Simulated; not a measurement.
# BeSe: a single-point run

Wanted: a converged single-point run for BeSe, and a check of what comes out. The structure is shown as the input types it.

Method: DFT, PBEsol, PAW with the program's default frozen-core files, scalar-relativistic; levels and slopes on a fine mesh, independent-particle optical spectra.

### 1 Starting point

The structure is cubic, space group F-43m (No. 216). The conventional cell has a = 5.128 Å, b = 5.128 Å, c = 5.128 Å, α = 90.00°, β = 90.00°, γ = 90.00°. Be (site symmetry -43m) is surrounded by 4 Se at 2.22 Å. Around Se (site symmetry -43m) lie 4 Be at 2.22 Å.

As a file:

```
CELL_PARAMETERS angstrom
0.00000 2.56405 2.56405
2.56405 0.00000 2.56405
2.56405 2.56405 0.00000
ATOMIC_POSITIONS crystal
Be 0.00000 0.00000 0.00000
Se 0.75000 0.75000 0.75000
```

### 2 Input and run

The input, input.yaml:

```yaml
crystal:
  lattice:
    - [0.0, 2.56405365555, 2.56405365555]
    - [2.56405365555, 0.0, 2.56405365555]
    - [2.56405365555, 2.56405365555, 0.0]
  atoms:
    - { symbol: Be, position: [0.0, 0.0, 0.0] }
    - { symbol: Se, position: [0.75, 0.75, 0.75] }
kpoints:
  mp_grid: { grid: [1, 1, 1] }
scf:
  occupations: { method: fixed }
  max_iter: 100
hamiltonian:
  xc: pbesol
  pseudopotentials: { kind: paw }
output:
  forces: true
  stress: true
  eigenvalues: true
  eigenstates:
    nscf_kmesh: { grid: [14, 14, 14] }
    de_dk: true
    e_range: [-9, 12.46517804105]
  optics:
    e_range: [0, 30]
    de: 0.2
    sigma: 0.15
    bands: { spectra_wanted_up_to: 30 }
    nscf_kmesh: { grid: [14, 14, 14] }
checkpoint:
  write: ck
  write_wavefunctions: false
```

On the command line:

```console
$ dft run input.yaml --threads 1 --pin off --max-ram 3072MiB --backend cpu --events-out ev --progress --plain --runs-dir out
```

Q: Will this input give a usable result? If not, why, and what should change?

The run converged and reported no error. It gives a pressure of 75 GPa, which is large; a structure far from rest gives such values too, whatever the setting.

Look at the input: kpoints.mp_grid.grid is [1, 1, 1]. One k-point can't sample the Brillouin zone of so small a cell.

To check: set kpoints.mp_grid.grid to [8, 8, 8].

Cost: of two timed runs behind this (inputs of 2 atoms), the shorter took 44 s of wall time and the longer 46 s, on one thread of Arm Neoverse V1. For example: PBEsol band structure, 46 s. The hosts were shared, and the program was a development build.
